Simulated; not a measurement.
## Lattice vibrations of NaBi at Γ

These are results of DFT PBEsol, scalar-relativistic, plane waves, PAW, not measurements. Cutoff 420 eV, 12×12×10 k-points (Γ-centred), Fermi-Dirac smearing of 0.15 eV. No spin polarisation. Phonons by linear response, acoustic sum rule imposed.

The cell, relaxed at this level:
```yaml
crystal:
  lattice:
    - [3.37767, 0.00000, 0.00000]
    - [0.00000, 3.37767, 0.00000]
    - [0.00000, 0.00000, 4.88037]
  atoms:
    - { symbol: Na, position: [0.50000, 0.50000, 0.50000] }
    - { symbol: Bi, position: [0.00000, 0.00000, 0.00000] }
```

In a metal, frequencies and elastic constants depend on the k mesh and the smearing, soft modes and shear constants most. Spin–orbit coupling is left out, which can shift energies with elements as heavy as these.

Optical modes at Γ; i marks an imaginary frequency:
```tsv
frequency (meV)	degeneracy
12.6	2
19.9	1
```

All 3 optical modes at Γ are real: no displacement of atoms at fixed cell lowers the energy to second order. Strains and modes at other wave vectors aren't tested by this run.

Whether NaBi exists in this form wasn't checked.

Cost: 1 run of about 0.84 core-minutes, on Intel Xeon 6975P-C (Granite Rapids) (shared hosts).